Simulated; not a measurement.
# YTl (Pm-3m): convergence with ecutrho ratio

Aim: find how far ecutrho ratio must go before the results for YTl settle, at r2SCAN. This setting moves, with any that are tied to it; all else stays.

All numbers are computed with an electronic-structure code; they aren't measurements. Logs are shortened: lines on timing, memory, paths and dates and some standing lists are left out, and cuts for length are marked.

### 1 The crystal as given

Symmetry: Pm-3m, No. 221, cubic system. The conventional cell has a = 3.751 Å, b = 3.751 Å, c = 3.751 Å, α = 90.00°, β = 90.00°, γ = 90.00°. Around Tl (site symmetry m-3m) lie 8 Y at 3.25 Å. Y (site symmetry m-3m) has 8 Tl at 3.25 Å as nearest neighbours.

### 2 With ecutrho ratio 4

File input.yaml:

```yaml
crystal:
  lattice:
    - [3.751, 0.0, 0.0]
    - [0.0, 3.751, 0.0]
    - [0.0, 0.0, 3.751]
  atoms:
    - { symbol: Tl, position: [0.0, 0.0, 0.0] }
    - { symbol: "Y", position: [0.5, 0.5, 0.5] }
hamiltonian:
  xc: r2scan
  pseudopotentials: { kind: paw_fr }
magnetization:
  noncollinear: true
  spin_orbit: true
kpoints:
  mp_grid: { grid: [6, 6, 6] }
scf:
  occupations: { method: cold, width: 0.05 }
output:
  forces: true
  stress: true
  eigenvalues: true
basis:
  ecutrho_ratio: 4
```

Potentials or basis: built-in PAW.

Started as:

```
> dft run input.yaml --threads 2 --pin off --max-ram 5632MiB --backend cpu --events-out ev --progress --plain --runs-dir out
```

Run time: 7.5 s. Hardware: 2 threads of Arm Neoverse V2, shared host; peak memory 0.6 GiB.

Results:

| Property | Result |
| --- | --- |
| Free energy | -15281.7579 eV |
| Pressure | 1.2 GPa |
| Band gap on the k mesh | none (metal or under the smearing width) |

### 3 With ecutrho ratio 5

input.yaml: that of step 2 with these lines changed.

```diff
@@ -23,2 +23,2 @@
 basis:
-  ecutrho_ratio: 4
+  ecutrho_ratio: 5
```

Potentials or basis: built-in PAW.

Started as:

```
> dft run input.yaml --threads 2 --pin off --max-ram 5632MiB --backend cpu --events-out ev --progress --plain --runs-dir out
```

Wall time 8.1 s (2 threads of Arm Neoverse V2, shared host); peak memory 0.64 GiB.

What came out:

| Item | Value |
| --- | --- |
| Free energy | -15281.7579 eV |
| Pressure | 1.2 GPa |
| Band gap on the k mesh | none (metal or under the smearing width) |

### 4 With ecutrho ratio 6

input.yaml: that of step 3 with these lines changed.

```diff
@@ -23,2 +23,2 @@
 basis:
-  ecutrho_ratio: 5
+  ecutrho_ratio: 6
```

Started as:

```
> dft run input.yaml --threads 2 --pin off --max-ram 5632MiB --backend cpu --events-out ev --progress --plain --runs-dir out
```

Wall time 9.3 s (2 threads of Arm Neoverse V2, shared host); peak memory 0.72 GiB.

What came out:

| Quantity | Value |
| --- | --- |
| Free energy | -15281.7579 eV |
| Pressure | 1.2 GPa |
| Band gap on the k mesh | none (metal or under the smearing width) |

### 5 With ecutrho ratio 8

input.yaml: that of step 4 with these lines changed.

```diff
@@ -23,2 +23,2 @@
 basis:
-  ecutrho_ratio: 6
+  ecutrho_ratio: 8
```

Started as:

```
> dft run input.yaml --threads 2 --pin off --max-ram 5632MiB --backend cpu --events-out ev --progress --plain --runs-dir out
```

Wall time 11 s (2 threads of Arm Neoverse V2, shared host); peak memory 0.84 GiB.

Results (log left out):

* Free energy: -15281.7579 eV
* Pressure: 1.2 GPa
* Band gap on the k mesh: none (metal or under the smearing width)

### 6 With ecutrho ratio 10

input.yaml: that of step 5 with these lines changed.

```diff
@@ -23,2 +23,2 @@
 basis:
-  ecutrho_ratio: 8
+  ecutrho_ratio: 10
```

Potentials or basis: built-in PAW.

Started as:

```
> dft run input.yaml --threads 2 --pin off --max-ram 5632MiB --backend cpu --events-out ev --progress --plain --runs-dir out
```

Run time: 14 s. Hardware: 2 threads of Arm Neoverse V2, shared host; peak memory 1 GiB.

The run converged. Its results:

* Free energy: -15281.7579 eV
* Pressure: 1.2 GPa
* Band gap on the k mesh: none (metal or under the smearing width)

### 7 With ecutrho ratio 12

input.yaml: that of step 6 with these lines changed.

```diff
@@ -23,2 +23,2 @@
 basis:
-  ecutrho_ratio: 10
+  ecutrho_ratio: 12
```

Potentials or basis: built-in PAW.

Started as:

```
> dft run input.yaml --threads 2 --pin off --max-ram 5632MiB --backend cpu --events-out ev --progress --plain --runs-dir out
```

Log:

```text
Warning: RAYON_NUM_THREADS=2 ignored (pool sized by the plan → 2); use --threads N
Engine: dft, aarch64-unknown-linux-gnu
Pseudopotentials: kind: paw_fr
Pseudopotential: Tl, paw_fr, valence charge 13, recommended cutoff 500 eV (meta_gga), Tl.paw#standard-fr
Pseudopotential: Y, paw_fr, valence charge 11, recommended cutoff 500 eV (meta_gga), Y.paw#standard-fr
Functional definition: r2SCAN
  parameter k0 = 0.174
  parameter k1 = 0.065
  parameter a1 = 4.9479
  exchange = r2scan_x(k0 = k0, k1 = k1, a1 = a1)
  correlation = r2scan_c
non-collinear run that drives no moment, with spin-orbit: no starting moment large enough to seed its density (crystal.atoms[].spin), no starting occupations that ask for one, no magnetisation constraint and no magnetic field, so the semilocal B_xc is pinned to zero
Crystal: 2 atoms, lattice volume = 52.777 Å³
Basis set: ecut = 500 eV, 1357 PW (Γ), exchange–correlation on 192×192×192 points (64 copies of the dense FFT grid, shifted against one another)
Bands: 32, of which v1, the nominal top of the filled ones, is band 24 counted from 1 (23 counted from 0)
Symmetry: 48 space group operations + 48 with time reversal
Magnetic group: BNS 221.93 (UNI 1595), of the structure as read, at distance tolerance 3.8e-5 Å
k-points: 20 of 216
Projection manifold: j_resolved (fully-relativistic pseudo-atomic orbitals)
Non-local potential: Tl, projectors of the file, l = 0: 2, l = 1: 4, l = 2: 4, l = 3: 2
Non-local potential: Y, projectors of the file, l = 0: 3, l = 1: 4, l = 2: 4, l = 3: 2
PAW form: soft (Blöchl's): semilocal exchange-correlation on the pseudo side does not see the compensation charge
PAW frozen core: Tl, regenerated for the run's functional (the file was generated under x = pbe(κ = 0.804, μ = 0.2195149727645171), c = pbe(β = 0.06672455060314922))
PAW frozen core: Y, regenerated for the run's functional (the file was generated under x = pbe(κ = 0.804, μ = 0.2195149727645171), c = pbe(β = 0.06672455060314922))
PAW one-centre angular grid: Tl, 590 points (default); XC on 273 of its mesh's 2893 points in the sphere
PAW one-centre angular grid: Y, 590 points (default); XC on 160 Gauss nodes
Initial density: superposition of atomic densities (chi_scale 0.1, normalization cell, long waves kept (reshape's long-wave potential 0.00 eV rms))
Initial wavefunctions: pseudopotential atomic-orbital guess
Functional: x = r2scan, c = r2scan; τ floored in thin density (d = 2e-4 eV/Å³)
iter 1 solved again at ethr=2.45e-3 eV; its pass at ethr=3.10e-3 eV (dr2=5.89e-1 eV) is discarded
SCF iter   1: F=—  HF=-15281.797844 eV  |F-HF|=—  |Δ(HF+E_count)|=         —  Δρ=2.91e-2  dr2=5.92e-1  dr2_τ=1.86e-3  dr2_m=0.00e0 (ungated)  ethr=2.45e-3  |M|=0.00e0 ∫|m|=0.00e0 μB  |m|>n=0.0e0 m-floor=0.0e0 τ_xc=0.0e0  β_m=0.30  ⟨swp⟩=1.1  Hψ=1955  notcnv=0
preconditioner: auto → Resta (q_TF=auto, 2.393 Å⁻¹)  ε∞=4.9  [insulator: Δε(μ)=0.107 eV  Ē_g=10.327 eV  σ=0.050 eV  W_gap=0.85  n_scr=18 (ndim 8)  ℏωp=20.4 eV  f_vac=0.000  D(μ)=0.65/eV (n_scr^D=0)  ε∞_Penn≈4.9]
spin=Noncollinear: Resta preconditioning applied to the charge; magnetization (m_x, m_y, m_z) channels mix plain (no charge-response kernel on spin).
SCF iter   2: F=—  HF=-15281.743693 eV  |F-HF|=—  |Δ(HF+E_count)|=   5.42e-2  S|Δr|=    0.00e0  Δρ=1.91e-2  dr2=2.06e-1  dr2_τ=1.47e-3  dr2_m=0.00e0 (ungated)  ethr=2.45e-3  |M|=0.00e0 ∫|m|=0.00e0 μB  |m|>n=0.0e0 m-floor=0.0e0 τ_xc=0.0e0  β_m=0.51  ⟨swp⟩=2.9  Hψ=534  notcnv=0
preconditioner: auto → Kerker (q_TF=auto, 2.393 Å⁻¹)  [metal: Δε(μ)=0.004 eV  Ē_g=10.653 eV  σ=0.050 eV  W_gap=0.05  n_scr=18 (ndim 8)  ℏωp=20.4 eV  f_vac=0.000  D(μ)=2.45/eV (n_scr^D=18)]
spin=Noncollinear: Kerker preconditioning applied to the charge; magnetization (m_x, m_y, m_z) channels mix plain (no charge-response kernel on spin).
SCF iter   3: F=—  HF=-15281.747990 eV  |F-HF|=—  |Δ(HF+E_count)|=   4.30e-3  S|Δr|=    0.00e0  Δρ=7.54e-3  dr2=3.00e-2  dr2_τ=2.30e-4  dr2_m=0.00e0 (ungated)  ethr=8.57e-4  |M|=0.00e0 ∫|m|=0.00e0 μB  |m|>n=0.0e0 m-floor=0.0e0 τ_xc=0.0e0  β_m=0.76  ⟨swp⟩=2.1  Hψ=570  notcnv=0  defer=8
SCF iter   4: F=—  HF=-15281.757308 eV  |F-HF|=—  |Δ(HF+E_count)|=   9.32e-3  S|Δr|=    0.00e0  Δρ=1.26e-3  dr2=1.03e-3  dr2_τ=2.89e-5  dr2_m=0.00e0 (ungated)  ethr=1.25e-4  |M|=0.00e0 ∫|m|=0.00e0 μB  |m|>n=0.0e0 m-floor=0.0e0 τ_xc=0.0e0  β_m=0.83  ⟨swp⟩=2.0  Hψ=623  notcnv=0  defer=20
SCF iter   5: F=—  HF=-15281.757797 eV  |F-HF|=—  |Δ(HF+E_count)|=   4.89e-4  S|Δr|=    0.00e0  Δρ=4.07e-4  dr2=1.33e-4  dr2_τ=2.95e-6  dr2_m=0.00e0 (ungated)  ethr=4.27e-6  |M|=0.00e0 ∫|m|=0.00e0 μB  |m|>n=0.0e0 m-floor=0.0e0 τ_xc=0.0e0  β_m=0.91  ⟨swp⟩=2.5  Hψ=504  notcnv=0  defer=20
SCF iter   6: F=—  HF=-15281.757850 eV  |F-HF|=—  |Δ(HF+E_count)|=   5.25e-5  S|Δr|=    0.00e0  Δρ=9.60e-5  dr2=6.40e-6  dr2_τ=6.81e-8  dr2_m=0.00e0 (ungated)  ethr=5.54e-7  |M|=0.00e0 ∫|m|=0.00e0 μB  |m|>n=0.0e0 m-floor=0.0e0 τ_xc=0.0e0  β_m=0.96  ⟨swp⟩=2.1  Hψ=395  notcnv=0  defer=20
SCF iter   7: F=—  HF=-15281.757852 eV  |F-HF|=—  |Δ(HF+E_count)|=   2.73e-6  S|Δr|=    0.00e0  Δρ=2.15e-5  dr2=2.83e-7  dr2_τ=2.50e-9  dr2_m=0.00e0 (ungated)  ethr=2.67e-8  |M|=0.00e0 ∫|m|=0.00e0 μB  |m|>n=0.0e0 m-floor=0.0e0 τ_xc=0.0e0  β_m=0.98  ⟨swp⟩=2.0  Hψ=363  notcnv=0  defer=20
SCF iter   8: F=-15281.757853 eV  HF=-15281.757853 eV  |F-HF|=1.69e-8  |Δ(HF+E_count)|=   3.59e-7  S|Δr|=    0.00e0  Δρ=5.25e-6  dr2=1.62e-8  dr2_τ=1.02e-10  dr2_m=0.00e0 (ungated)  ethr=4.17e-10  |M|=0.00e0 ∫|m|=0.00e0 μB  |m|>n=0.0e0 m-floor=0.0e0 τ_xc=0.0e0  ⟨swp⟩=7.7  Hψ=1384  notcnv=0
SCF 1 converged in 8 iterations: F = -15281.757853 eV  dr2 = 1.62e-8
SCF converged after 8 iterations
Stability not checked: this state was not tested for a lower state beside it, because cold or Methfessel-Paxton smearing, or corrected tetrahedra, fill the levels in a way that the test cannot read (fill_not_monotonic; see scf.lower_state_search)
Magnetization: |M| = 0.0000 μB,  M = (+0.0000, +0.0000, +0.0000) μB
Absolute magnetization: 0.0000 μB (∫|m|)
  site 0: m = (+0.0000, +0.0000, +0.0000) μB, |m| = 0.0000 μB  (R = 1.34 Å)
  site 1: m = (+0.0000, +0.0000, +0.0000) μB, |m| = 0.0000 μB  (R = 1.34 Å)
Free energy (F): -15281.757853 eV
Harris-Foulkes:  -15281.757853 eV  (|F-HF|=1.69e-8)
Internal energy: -15281.756797 eV  (E = F + TS)
E sigma→0 (E₀):  -15281.757501 eV
Entropy (-TS):   -0.001056 eV (-0.528 meV/atom)
Fermi energy:    12.136459 eV
--- Per-component energies (eV) ---
  E_band       = -84.248064
  E_kinetic    = 642.514094
  E_local      = -1366.456545  (includes V_loc(G=0)·N_el)
  E_nonlocal   = 364.783942
  E_hartree    = 481.502292
  E_xc         = -386.626057
  E_vxc        = -380.122355  (∫ρ·V_xc dr)
  E_paw        = -12998.750807  (= ΣΔE_a)
  E_vpaw       = -332.464161  (= ΣTr[D̂ρ^β])
  E_aug_tail   = -0.000000  (compensation charges beyond the density's cutoff)
  E_vtau       = 24.494023  (kinetic-family band-sum trace: ∫τ·v_τ [+ j·A + Jᵃ·Aᵃ] dr)
  E_ewald      = -2019.578027
  E_core_change = 0.854311  (= ΣΔE_core)
  E_smearing   = -0.001056  (= −TS)
  E_closure    = -0.000000  (closes the sum)
  Σ components = -15281.757853   (vs F -15281.757853, Δ=0.00e0)
--- Forces (eV/Å), atoms counted from 1 ---
  atom   1  Tl     0.00000000     0.00000000     0.00000000
  atom   2  Y      0.00000000    -0.00000000     0.00000000
  max |Σ_I F_I| component: 2.50e-29 eV/Å
--- Stress (GPa, compression-positive) ---
        1.169306       0.000000       0.000000
        0.000000       1.169306       0.000000
        0.000000       0.000000       1.169306
  P = ⅓ Tr σ = 1.1693 GPa (11.693 kbar)
--- Band table (eV; the first three rows and the last of 20) ---
  k-point 0: bands = ["-32.6619", "-32.6619", "-12.9016", "-12.9016", "-11.4599", "-11.4599", "-11.4599", "-11.4599", "-1.1701", "-1.1701", "-1.1701", "-1.1701", "0.9386", "0.9386", "0.9386", "0.9386", "1.1269", "1.1269", "2.6273", "2.6273", "12.0604", "12.0604", "12.0604", "12.0604", "14.1142", "14.1142", "15.8046", "15.8046", "15.8046", "15.8046", "15.8302", "15.8302"]
  k-point 1: bands = ["-32.6585", "-32.6585", "-12.9166", "-12.9166", "-11.5002", "-11.5002", "-11.4560", "-11.4560", "-1.1668", "-1.1668", "-1.1472", "-1.1472", "0.9459", "0.9459", "0.9769", "0.9769", "1.1171", "1.1171", "2.9909", "2.9909", "11.3199", "11.3199", "12.0949", "12.0949", "13.6117", "13.6117", "14.3444", "14.3444", "14.6739", "14.6739", "15.8401", "15.8401"]
  k-point 2: bands = ["-32.6516", "-32.6516", "-12.9494", "-12.9494", "-11.5753", "-11.5753", "-11.4482", "-11.4482", "-1.1602", "-1.1602", "-1.1071", "-1.1071", "0.9581", "0.9581", "1.0539", "1.0539", "1.1009", "1.1009", "3.9956", "3.9956", "9.1392", "9.1392", "12.1687", "12.1687", "12.8693", "12.8693", "13.3428", "13.3428", "15.5422", "15.5422", "15.7839", "15.7839"]
  k-point 19: bands = ["-32.6225", "-32.6225", "-13.0473", "-13.0473", "-11.6390", "-11.6390", "-11.6390", "-11.6390", "-1.0782", "-1.0782", "-1.0782", "-1.0782", "0.9232", "0.9232", "1.2343", "1.2343", "1.2343", "1.2343", "7.7186", "7.7186", "8.8518", "8.8518", "9.6542", "9.6542", "9.6542", "9.6542", "16.5763", "16.5763", "16.6937", "16.6937", "16.6937", "16.6937"]
```

Wall time 15 s (2 threads of Arm Neoverse V2, shared host); peak memory 1.1 GiB.

What came out:

* Free energy: -15281.7579 eV
* Pressure: 1.2 GPa
* Band gap on the k mesh: none (metal or under the smearing width)

### 8 Result

```csv
ecutrho ratio,"energy less the tightest run, at zero smearing (meV/atom)",SCF cycles,CPU time (s),peak memory (GiB)
4,0.00,8,15,0.6
5,0.00,8,16,0.64
6,0.00,8,18,0.72
8,0.00,8,21,0.84
10,0.00,8,28,1
12,0.00,8,29,1.1
```

Against the tightest run, the energy stays within 1 meV/atom from 4 on. The tightest run that finished is the yardstick and may itself not be fully converged.

Caveats: the PAW data sets come from PBE, with cores solved anew for the run's functional, which leaves a small shift of forces and pressure.
